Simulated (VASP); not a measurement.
# MgTe (P6_3/mmc) in VASP: further runs

The runs below take MgTe through relaxation of cell and atoms, single point, with LDA.

Everything below comes from runs of VASP 6.6.1. Logs are shortened: lines on timing, memory, paths and dates and some standing lists are left out, and cuts for length are marked.

### Step 1. The crystal as given

The structure is hexagonal, space group P6_3/mmc (No. 194). Conventional cell: a = 4.214 Å, b = 4.214 Å, c = 6.862 Å, α = 90.00°, β = 90.00°, γ = 120.00°. Mg (site symmetry -3m) has 6 Te at 2.98 Å as nearest neighbours. Te (site symmetry -6m2) is surrounded by 6 Mg at 2.98 Å.

The cell comes from a database or a generator and needn't be the stable form of this composition.

### Step 2. Relaxation of cell and atoms, LDA

Contents of INCAR:

```
ALGO = Normal ; EDIFF = 1E-7
EDIFFG = -0.005 ; ENCUT = 600
GGA = CA ; IBRION = 2
ISIF = 3 ; ISMEAR = 0
LASPH = T ; LCHARG = F
LREAL = F ; LWAVE = F
NELM = 100 ; NSW = 100
PREC = Accurate ; SIGMA = 0.02
```

Contents of KPOINTS:

```
k-points
0
Gamma
  9 9 4
```

Contents of POSCAR:

```
MgTe
1.0
    4.2142942202      0.0000000000      0.0000000000
   -2.1071471101      3.6496858537      0.0000000000
    0.0000000000      0.0000000000      6.8621117800
Mg Te
2 2
Direct
    0.0000000000      0.0000000000      0.5000000000
    0.0000000000      0.0000000000      0.0000000000
    0.3333333300      0.6666666700      0.2500000000
    0.6666666700      0.3333333300      0.7500000000
```

Potentials or basis: VASP PAW LDA potentials, release 64 (Mg, Te).

On the command line:

```console
$ cat potpaw_LDA.64/Mg/POTCAR potpaw_LDA.64/Te/POTCAR > POTCAR
$ mpirun -np 1 vasp_std > vasp.out
```

OUTCAR:

```text
EDIFF = 1E-7
   EDIFFG = -0.005
   ENCUT = 600
   GGA = CA
   IBRION = 2
   ISIF = 3
   ISMEAR = 0
   LASPH = T
   LREAL = F
   NELM = 100
   NSW = 100
   PREC = Accurate

 ion  position               nearest neighbor table
   1  0.000  0.000  0.500-   3 2.98   4 2.98   3 2.98   4 2.98   4 2.98   3 2.98   2 3.43   2 3.43

   2  0.000  0.000  0.000-   3 2.98   4 2.98   3 2.98   4 2.98   4 2.98   3 2.98   1 3.43   1 3.43

   3  0.333  0.667  0.250-   1 2.98   2 2.98   1 2.98   2 2.98   1 2.98   2 2.98
   4  0.667  0.333  0.750-   1 2.98   2 2.98   1 2.98   2 2.98   1 2.98   2 2.98

  LATTYP: Found a hexagonal cell.
 ALAT       =     4.2142942202
 C/A-ratio  =     1.6282944240

  Lattice vectors:

 A1 = (   4.2142942202,   0.0000000000,   0.0000000000)
 A2 = (  -2.1071471101,   3.6496858537,   0.0000000000)
 A3 = (   0.0000000000,   0.0000000000,   6.8621117800)

Analysis of symmetry for initial positions (statically):
=====================================================================
 Subroutine PRICEL returns:
 Original cell was already a primitive cell.

 Routine SETGRP: Setting up the symmetry group for a
 hexagonal supercell.

 Subroutine GETGRP returns: Found 24 space group operations
 (whereof 12 operations were pure point group operations)
 out of a pool of 24 trial point group operations.

The static configuration has the point symmetry D_3d.
 The point group associated with its full space group is D_6h.

Analysis of symmetry for dynamics (positions and initial velocities):
=====================================================================
 Subroutine PRICEL returns:
 Original cell was already a primitive cell.

 Routine SETGRP: Setting up the symmetry group for a
 hexagonal supercell.

 Subroutine GETGRP returns: Found 24 space group operations
 (whereof 12 operations were pure point group operations)
 out of a pool of 24 trial point group operations.

The dynamic configuration has the point symmetry D_3d.
 The point group associated with its full space group is D_6h.

 Subroutine INISYM returns: Found 24 space group operations
 (whereof 12 operations are pure point group operations),
 and found     1 'primitive' translations

----------------------------------------------------------------------------------------

                                     Primitive cell

  volume of cell :     105.5451

  direct lattice vectors                    reciprocal lattice vectors
     4.214294220  0.000000000  0.000000000     0.237287657  0.136998092  0.000000000
    -2.107147110  3.649685854  0.000000000     0.000000000  0.273996185  0.000000000
     0.000000000  0.000000000  6.862111780     0.000000000  0.000000000  0.145727734

  length of vectors
     4.214294220  4.214294220  6.862111780     0.273996185  0.273996185  0.145727734

  position of ions in fractional coordinates (direct lattice)
     0.000000000  0.000000000  0.500000000
     0.000000000  0.000000000  0.000000000
     0.333333330  0.666666670  0.250000000
     0.666666670  0.333333330  0.750000000

  ion indices of the primitive-cell ions
   primitive index   ion index
                 1           1
                 2           2
                 3           3
                 4           4

----------------------------------------------------------------------------------------

 KPOINTS: k-points

Automatic generation of k-mesh.
 Grid dimensions read from file:
 generate k-points for:    9    9    4

 Generating k-lattice:

  Cartesian coordinates                     Fractional coordinates (reciprocal lattice)
     0.026365295  0.015222010  0.000000000     0.111111111  0.000000000  0.000000000
     0.000000000  0.030444021  0.000000000     0.000000000  0.111111111  0.000000000
     0.000000000  0.000000000  0.036431933     0.000000000  0.000000000  0.250000000

  Length of vectors
     0.030444021  0.030444021  0.036431933

  Shift w.r.t. Gamma in fractional coordinates (k-lattice)
     0.000000000  0.000000000  0.000000000

 Subroutine IBZKPT returns following result:
 ===========================================

 Found     36 irreducible k-points:

 Following reciprocal coordinates:
            Coordinates               Weight
  0.000000  0.000000  0.000000      1.000000
  0.111111 -0.000000  0.000000      6.000000
  0.222222 -0.000000  0.000000      6.000000
  0.333333 -0.000000  0.000000      6.000000
  0.444444 -0.000000  0.000000      6.000000
  0.111111  0.111111  0.000000      6.000000
[... 16 lines left out ...]
  0.333333  0.222222  0.250000     24.000000
  0.333333  0.333333  0.250000      4.000000
 [... further k-points ...]
   k-points           NKPTS =     36   k-points in BZ     NKDIM =     36   number of bands    NBANDS=     12
   number of dos      NEDOS =    301   number of ions     NIONS =      4
   total plane-waves  NPLWV =  72576
   dimension x,y,z NGX =    36 NGY =   36 NGZ =   56
   dimension x,y,z NGXF=    72 NGYF=   72 NGZF=  112
   ions per type =               2   2
   NGX,Y,Z   is equivalent  to a cutoff of  14.20, 14.20, 13.57 a.u.
   NGXF,Y,Z  is equivalent  to a cutoff of  28.40, 28.40, 27.13 a.u.
 SYSTEM =  unknown system
   PREC   = accura    normal or accurate (medium, high low for compatibility)
   ISTART =      0    job   : 0-new  1-cont  2-samecut
   ICHARG =      2    charge: 1-file 2-atom 10-const
   ISPIN  =      1    spin polarized calculation?
   LNONCOLLINEAR =      F non collinear calculations
   LSORBIT =      F    spin-orbit coupling
   LASPH  =      T    aspherical Exc in radial PAW
   ENCUT  =  600.0 eV  44.10 Ry    6.64 a.u.   8.42  8.42 13.71*2*pi/ulx,y,z
   NELM   =    100;   NELMIN=  2; NELMDL= -5     # of ELM steps
   EDIFF  = 0.1E-06   stopping-criterion for ELM
   LREAL  =      F    real-space projection
   EDIFFG = -.5E-02   stopping-criterion for IOM
   NSW    =    100    number of steps for IOM
   IBRION =      2    ionic relax: 0-MD 1-quasi-New 2-CG
   NFREE  =      1    steps in history (QN), initial steepest desc. (CG)
   ISIF   =      3    stress and relaxation
   ISYM   =      2    0-nonsym 1-usesym 2-fastsym
   POTIM  = 0.5000    time-step for ionic-motion
   TEBEG  =    0.0;   TEEND  =   0.0 temperature during run
   PSTRESS=    0.0 pullay stress
   NELECT =      16.0000    total number of electrons
   NUPDOWN=      -1.0000    fix difference up-down
   EMIN   =  10.00;   EMAX   =-10.00  energy-range for DOS
   EFERMI =   0.00;   METHOD = LEGACY
   ISMEAR =     0;   SIGMA  =   0.02  broadening in eV -4-tet -1-fermi 0-gaus
   EFERMI_NEDOS =   21; number of points for ismear=-14 and -15
   IALGO  =     38    algorithm
   IMIX   =      4    mixing-type and parameters
     AMIX     =   0.40;   BMIX     =  1.00
     AMIX_MAG =   1.60;   BMIX_MAG =  1.00
  volume/ion in A,a.u.               =      26.39       178.06
  Fermi-wavevector in a.u.,A,eV,Ry     =   0.872909  1.649558 10.367224  0.761969
  Thomas-Fermi vector in A             =   1.992225
   LORBIT       =      0    0 simple, 1 ext, 2 COOP (PROOUT), +10 PAW based schemes
   GGA     = CA    functional components
   LHFCALC =     F    Hartree Fock is set to
   AEXX    =    0.0000 exact exchange contribution
   IVDW    =     0    specifies the selected vdW correction
   LEPSILON=     F    determine dielectric tensor
   LRPA    =     F    only Hartree local field effects (RPA)
 conjugate gradient relaxation of ions
 non-spin polarized calculation
 Gauss-broadening in eV      SIGMA  =   0.02
  energy-cutoff  :      600.00
  volume of cell :      105.55
 maximum number of plane-waves:      3568
 NGX is ok and might be reduce to    36
   NGX = 17   NGY = 17   NGZ = 27

--------------------------------------- Ionic step        1  -------------------------------------------

 number of electron      15.9999999 magnetization

 Free energy of the ion-electron system (eV)
  ---------------------------------------------------
  ext. energy  EPLUGINS =         0.00000000
  ---------------------------------------------------
  free energy    TOTEN  =       -14.66967059 eV

  energy without entropy =      -14.66967059  energy(sigma->0) =      -14.66967059

------------------------ aborting loop because EDIFF is reached ----------------------------------------

  FORCE on cell =-STRESS in cart. coord.  units (eV):
  Direction    XX          YY          ZZ          XY          YZ          ZX
  --------------------------------------------------------------------------------------
  -------------------------------------------------------------------------------------
  Total       -1.7913252     -1.7913252     -1.8210932      0.0000000     -0.0000000      0.0000000
  in kB      -27.1923599    -27.1923599    -27.6442382      0.0000000     -0.0000000      0.0000000
  external PRESSURE =     -27.3429860 kB  Pullay stress =       0.0000000 kB
[... 213 lines left out ...]
  energy  without entropy=      -14.7223297859  energy(sigma->0) =      -14.72232979

--------------------------------------- Ionic step        7  -------------------------------------------

 number of electron      16.0000001 magnetization

 Free energy of the ion-electron system (eV)
  ---------------------------------------------------
  ext. energy  EPLUGINS =         0.00000000
  ---------------------------------------------------
  free energy    TOTEN  =       -14.72234276 eV

  energy without entropy =      -14.72234276  energy(sigma->0) =      -14.72234276

 E-fermi :   5.1241     XC(G=0):  -9.4986

 val. band max:        4.9827636455   @ k =   0.0000   0.0000   0.0000
 cond. band min:       5.7204217828   @ k =   0.3333   0.3333   0.0000
 fundamental gap:      0.7376581373
 Fermi energy:         5.1240658261

 k-point     1 :       0.0000    0.0000    0.0000
  band No.  band energies     occupation
      1      -6.8421      2.00000
      2      -5.5872      2.00000
      3      -0.2163      2.00000
      4       4.3537      2.00000
      5       4.3537      2.00000
      6       4.8253      2.00000
      7       4.8253      2.00000
      8       4.9828      2.00000
      9       7.0447      0.00000
     10       7.9543      0.00000
     11      10.0326      0.00000
     12      10.3084      0.00000
[... 331 lines left out ...]
 k-point    24 :       0.3333    0.3333    0.2500
  band No.  band energies     occupation
      1      -5.2775      2.00000
      2      -5.2775      2.00000
      3       0.2881      2.00000
      4       1.3760      2.00000
      5       1.3760      2.00000
      6       1.5467      2.00000
      7       3.4981      2.00000
      8       3.4981      2.00000
      9       6.5351      0.00000
     10       9.4076      0.00000
     11       9.4076      0.00000
     12      10.5024      0.00000

 [... further k-points ...]

------------------------ aborting loop because EDIFF is reached ----------------------------------------

  FORCE on cell =-STRESS in cart. coord.  units (eV):
  Direction    XX          YY          ZZ          XY          YZ          ZX
  --------------------------------------------------------------------------------------
  -------------------------------------------------------------------------------------
  Total       -0.0169891     -0.0169891     -0.0193832     -0.0000000      0.0000000      0.0000000
  in kB       -0.2729426     -0.2729426     -0.3114053     -0.0000000      0.0000000      0.0000000
  external PRESSURE =      -0.2857635 kB  Pullay stress =       0.0000000 kB
[... 19 lines left out ...]
  FREE ENERGIE OF THE ION-ELECTRON SYSTEM (eV)
  ---------------------------------------------------
  free  energy   TOTEN  =       -14.7223427551 eV

  energy  without entropy=      -14.7223427551  energy(sigma->0) =      -14.72234276

 reached required accuracy - stopping structural energy minimisation
```

It took 1.7 min on 1 thread of AMD EPYC 9R45 (Zen 5), shared host; peak memory 0.21 GiB.

Results:

- Free energy: -14.7223 eV
- Relaxed volume: 24.93 Å³/atom
- Relaxed cell: a = 4.134 Å, b = 4.134 Å, c = 6.737 Å, α = 90.00°, β = 90.00°, γ = 120.00°
- Space group after relaxing (to 0.05 Å): P6_3/mmc (No. 194)
- Energy gained by relaxing: 13.2 meV/atom
- Ionic steps: 7
- Pressure after relaxing: 0.0 GPa
- Band gap on the k mesh: 0.74 eV, indirect (least direct gap 2.06 eV)

Step by step:
```
step  energy change (eV)  largest force (eV/Å)  pressure (GPa)  volume (Å³)
   1              0.0000                0.0000           -2.73       105.55
   2             -0.0514                0.0000            0.48        98.81
   3             -0.0527                0.0000            0.01        99.67
   4             -0.0526                0.0000           -0.06        99.79
   5             -0.0527                0.0000           -0.06        99.78
   6             -0.0527                0.0000           -0.05        99.78
   7             -0.0527                0.0000           -0.03        99.73
```

Final structure:
```xyz
4
Lattice="4.1344 0.0000 0.0000 -2.0672 3.5805 0.0000 0.0000 0.0000 6.7369" Properties=species:S:1:pos:R:3 pbc="T T T"
Mg    0.0000    0.0000    3.3685
Mg    0.0000    0.0000    0.0000
Te    0.0000    2.3870    1.6842
Te    2.0672    1.1935    5.0527
```

Levels at points of the mesh, in eV from the valence-band top:
| k point | band 4 | band 5 | band 6 | band 7 | band 8 | band 9 | band 10 | band 11 | band 12 |
| --- | --- | --- | --- | --- | --- | --- | --- | --- | --- |
| (0.00, 0.00, 0.00) | -0.63 | -0.63 | -0.16 | -0.16 | 0.00 | 2.06 | 2.97 | 5.05 | 5.33 |
| (0.00, 0.00, 0.50) | -3.15 | -0.38 | -0.38 | -0.38 | -0.38 | 3.05 | 3.05 | 4.96 | 4.96 |

Caveat: spin-orbit coupling is left out, which moves the levels of the heavy elements; an odd mesh through Γ misses points on the zone boundary, where band edges often lie.

### Step 3. Single point, LDA

Contents of INCAR:

```
ALGO = Normal ; EDIFF = 1E-6
ENCUT = 520 ; GGA = CA
ISIF = 2 ; ISMEAR = 0
LASPH = T ; LCHARG = F
LREAL = F ; LWAVE = F
NBANDS = 16 ; NELM = 100
PREC = Accurate ; SIGMA = 0.1
```

Contents of KPOINTS:

```
k-points
0
Gamma
  6 6 4
```

POSCAR is that of step 2.

Potentials or basis: VASP PAW LDA potentials, release 64 (Mg, Te).

On the command line:

```console
$ cat potpaw_LDA.64/Mg/POTCAR potpaw_LDA.64/Te/POTCAR > POTCAR
$ mpirun -np 1 vasp_std > vasp.out
```

OUTCAR:

```text
EDIFF = 1E-6
   ENCUT = 520
   GGA = CA
   ISIF = 2
   ISMEAR = 0
   LASPH = T
   LREAL = F
   NELM = 100
   PREC = Accurate

 ion  position               nearest neighbor table
   1  0.000  0.000  0.500-   3 2.98   4 2.98   3 2.98   4 2.98   4 2.98   3 2.98   2 3.43   2 3.43

   2  0.000  0.000  0.000-   3 2.98   4 2.98   3 2.98   4 2.98   4 2.98   3 2.98   1 3.43   1 3.43

   3  0.333  0.667  0.250-   1 2.98   2 2.98   1 2.98   2 2.98   1 2.98   2 2.98
   4  0.667  0.333  0.750-   1 2.98   2 2.98   1 2.98   2 2.98   1 2.98   2 2.98

  LATTYP: Found a hexagonal cell.
 ALAT       =     4.2142942202
 C/A-ratio  =     1.6282944240

  Lattice vectors:

 A1 = (   4.2142942202,   0.0000000000,   0.0000000000)
 A2 = (  -2.1071471101,   3.6496858537,   0.0000000000)
 A3 = (   0.0000000000,   0.0000000000,   6.8621117800)

Analysis of symmetry for initial positions (statically):
[... 174 lines left out ...]

  energy without entropy =      -14.66127651  energy(sigma->0) =      -14.66127651

 E-fermi :   4.7679     XC(G=0):  -9.2739

 val. band max:        4.4067089856   @ k =   0.0000   0.0000   0.0000
 cond. band min:       5.1378749685   @ k =   0.3333   0.3333   0.0000
 fundamental gap:      0.7311659829
 Fermi energy:         4.7679099131

 k-point     1 :       0.0000    0.0000    0.0000
  band No.  band energies     occupation
      1      -7.0890      2.00000
      2      -5.9722      2.00000
      3      -0.4714      2.00000
      4       3.8397      2.00000
      5       3.8397      2.00000
      6       4.2565      2.00000
[... 376 lines left out ...]
      3       0.4866      2.00000
      4       0.4866      2.00000
      5       0.8081      2.00000
      6       0.8081      2.00000
[... 8 lines left out ...]
     15      11.9709      0.00000
     16      11.9709      0.00000

------------------------ aborting loop because EDIFF is reached ----------------------------------------

  FORCE on cell =-STRESS in cart. coord.  units (eV):
  Direction    XX          YY          ZZ          XY          YZ          ZX
  --------------------------------------------------------------------------------------
  -------------------------------------------------------------------------------------
  Total       -1.7581515     -1.7581515     -1.8424769      0.0000000      0.0000000      0.0000000
  in kB      -26.6887819    -26.6887819    -27.9688439      0.0000000      0.0000000      0.0000000
  external PRESSURE =     -27.1154692 kB  Pullay stress =       0.0000000 kB

 VOLUME and BASIS-vectors are now :
 -----------------------------------------------------------------------------
  energy-cutoff  :      520.00
  volume of cell :      105.55
      direct lattice vectors                 reciprocal lattice vectors
     4.214294220  0.000000000  0.000000000     0.237287657  0.136998092  0.000000000
    -2.107147110  3.649685854  0.000000000     0.000000000  0.273996185  0.000000000
     0.000000000  0.000000000  6.862111780     0.000000000  0.000000000  0.145727734

 POSITION                                       TOTAL-FORCE (eV/Angst)
 -----------------------------------------------------------------------------------
      0.00000      0.00000      3.43106        -0.000000      0.000000      0.000000
      0.00000      0.00000      0.00000        -0.000000      0.000000      0.000000
     -0.00000      2.43312      1.71553        -0.000000     -0.000000     -0.000000
      2.10715      1.21656      5.14658         0.000000      0.000000      0.000000
 -----------------------------------------------------------------------------------
    total drift:                                0.000000     -0.000000     -0.000000

  FREE ENERGIE OF THE ION-ELECTRON SYSTEM (eV)
  ---------------------------------------------------
  free  energy   TOTEN  =       -14.6612765110 eV

  energy  without entropy=      -14.6612765093  energy(sigma->0) =      -14.66127651
```

OSZICAR:

```text
N       E                     dE             d eps       ncg     rms          rms(c)
DAV:   1     0.507551290239E+02    0.50755E+02   -0.55600E+03   672   0.787E+02
DAV:   2    -0.109027179360E+02   -0.61658E+02   -0.55865E+02   880   0.116E+02
DAV:   3    -0.150438833392E+02   -0.41412E+01   -0.41146E+01   888   0.323E+01
DAV:   4    -0.151118179215E+02   -0.67935E-01   -0.67929E-01   912   0.485E+00
DAV:   5    -0.151129945375E+02   -0.11766E-02   -0.11766E-02   888   0.583E-01    0.468E+00
DAV:   6    -0.147505746741E+02    0.36242E+00   -0.32361E-01   776   0.245E+00    0.312E+00
DAV:   7    -0.146670818262E+02    0.83493E-01   -0.23465E-01   848   0.206E+00    0.100E+00
DAV:   8    -0.146615511288E+02    0.55307E-02   -0.14861E-02   720   0.610E-01    0.391E-01
DAV:   9    -0.146613013637E+02    0.24977E-03   -0.11037E-03   848   0.175E-01    0.131E-01
DAV:  10    -0.146612792670E+02    0.22097E-04   -0.36098E-05   792   0.354E-02    0.590E-02
DAV:  11    -0.146612767727E+02    0.24942E-05   -0.11755E-05   864   0.152E-02    0.199E-02
DAV:  12    -0.146612765110E+02    0.26175E-06   -0.60802E-07   496   0.445E-03
   1 F= -.14661277E+02 E0= -.14661277E+02  d E =-.173596E-08
```

stdout:

```text
POSCAR found type information on POSCAR MgTe
 POSCAR found :  2 types and       4 ions
 scaLAPACK will be used
 LDA part: xc-table for (Slater(with rela. corr.)+CA(PZ))
 , standard interpolation
 POSCAR, INCAR and KPOINTS ok, starting setup
 FFT: planning ... GRIDC
 FFT: planning ... GRID_SOFT
 FFT: planning ... GRID
 WAVECAR not read
 entering main loop
```

Wall time 16 s (1 thread of AMD EPYC 9R45 (Zen 5), shared host); peak memory 0.17 GiB.

What came out:

| Property | Result |
| --- | --- |
| Free energy | -14.6613 eV |
| Pressure | -2.7 GPa |
| Band gap on the k mesh | 0.73 eV, indirect (least direct gap 1.70 eV) |

Stress tensor (GPa, compression positive):
```
-2.67  0.00  0.00
 0.00 -2.67  0.00
 0.00  0.00 -2.80
```

Caveat: spin-orbit coupling is left out, which moves the levels of the heavy elements.
